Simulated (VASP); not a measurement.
Write the native input for VASP 6.6.1 that does the following.

| Property | Result |
| --- | --- |
| Task | single point |
| Functional | PBEsol |
| Potentials or basis | VASP PAW PBE potentials, release 64 (W_sv, O) |
| Cutoff | 520 eV |
| k mesh | 8 × 8 × 10 |
| Occupations | gaussian, width 0.02 eV |
| Spin | no spin polarisation |
| Dipole correction | no |
| Further INCAR settings | ALGO = Fast; EDIFF = 1e-07; NBANDS = 42 |

The structure of WO3 (mix) lies in POSCAR:

```
WO3
1.0
    5.3146333235      0.0000000000      0.0000000000
    0.0000000000      5.3146333235      0.0000000000
    0.0000000000      0.0000000000      3.9327379823
W O
2 6
Direct
    0.5000000000      0.0000000000      0.9356147117
    0.0000000000      0.5000000000      0.0643852883
    0.2500000000      0.7500000000      0.0000000000
    0.7500000000      0.7500000000      0.0000000000
    0.7500000000      0.2500000000      0.0000000000
    0.2500000000      0.2500000000      0.0000000000
    0.5000000000      0.0000000000      0.4894269578
    0.0000000000      0.5000000000      0.5105730422
```

The input as run:

INCAR

```
SYSTEM = WO3
PREC = Accurate
ENCUT = 520
EDIFF = 1E-7
ISMEAR = 0
SIGMA = 0.02
LREAL = .False.
LASPH = .True.
NELM = 100
ALGO = Fast
ISIF = 2
LWAVE = .False.
LCHARG = .False.
GGA = PS
NBANDS = 42
```

KPOINTS

```
regular mesh
0
Gamma
  8 8 10
  0 0 0
```

Potentials or basis: VASP PAW PBE potentials, release 64 (W_sv, O).

The run is started by

```console
$ cat potpaw_PBE.64/W_sv/POTCAR potpaw_PBE.64/O/POTCAR > POTCAR
$ mpirun -np 1 vasp_std > vasp.out
```

Results of the run:

```json
{"Pressure": "2.0 GPa", "Largest force": "0.448 eV/Å", "Band gap on the k mesh": "0.54 eV, indirect (least direct gap 0.55 eV)"}
```

Caveat: the PAW data sets were made with another functional, which shifts forces and pressure a little; spin-orbit coupling is left out, which moves the levels of the heavy elements; the cell was measured hot, at 1200 K.

Wall time 7.6 min on 1 thread of Intel(R) Xeon(R) Platinum 8175M CPU @ 2.50GHz (Skylake/Cascade Lake) (shared host), peak memory 0.43 GiB.
